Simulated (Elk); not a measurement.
A series in volume per atom on TiB2

Results calculated with Elk 11.2.3 patched, not measured. All-electron APW+lo DFT of a crystal at fixed atoms; charges and moments inside the muffin-tin spheres and between them, moments signed along the start.

Cell of the first row (space group P6/mmm, No. 191):
```
cell vectors (Å)
   2.9674     0.0000     0.0000
  -1.4837     2.5698     0.0000
   0.0000     0.0000     3.1625
atoms (fractions of the cell vectors)
Ti  0.00000  0.00000  0.00000
B   0.33333  0.66667  0.50000
B   0.66667  0.33333  0.50000
```

Settings of every row: method all-electron APW+lo; functional PBE; relativity scalar; k mesh 12x12x10; filling fermi-dirac; smearing width 0.0816 eV; radius times cutoff 8; density cutoff 16 1/bohr; wave l max 10; potential l max 7; inner l max 3; radial mesh scale 2; empty states per atom 8; radial step 4; loop limit 120; point nuclei yes; added local orbitals none.

Atom:
```csv
element,start moment (sign of the seed field),sphere radius (Å)
Ti,0,1.0584
B,0,0.7938
B,0,0.7938
```

Limits: run without spin polarisation, so a magnetic state may lie lower.

```csv
row,volume per atom (Å³),interstitial charge (electrons)
1,8.039,5.4796
2,8.21,5.5388
3,8.381,5.5948
4,8.466,5.6218
5,8.552,5.6480
6,8.637,5.6735
7,8.723,?
8,8.894,5.7463
9,9.065,5.7919
```

Question: what interstitial charge should row 7 give?

Worked fit of interstitial charge. Take t = volume per atom − 8.5, in Å³. The shown rows have t = -0.461, -0.29, -0.119, -0.034, 0.052, 0.137, 0.394, 0.565. Least squares give interstitial charge = 5.63216 + 0.30891 × t − 0.04698 × t² electrons; a straight line predicts inner rows, each left out in turn, worse (root mean square 0.0041 against 0.00023 electrons). The rows lie off it by -0.0002, 0.0002, 0.0001, 0.0002, -0.0001, -0.0001, -0.0003, 0.0002. The withheld row has t = 0.223, so the fit gives 5.63216 + 0.30891 × (0.223) − 0.04698 × (0.223)² = 5.6987 electrons.

The calculation gave 5.6984 electrons. The fit lies 0.0003 electrons (0.096 % of the column's range) above it; its largest miss of a shown row is 0.0003 electrons.

Timing: 9 timed runs behind this (inputs of 3 atoms) took 66 s to 2.3 min of wall time each (median 1.8 min), on one thread of Arm Neoverse V2 or Intel Xeon 6975P-C (Granite Rapids). Launch command: `OMP_NUM_THREADS=1 elk`. The hosts were shared with other jobs, which can slow a run.
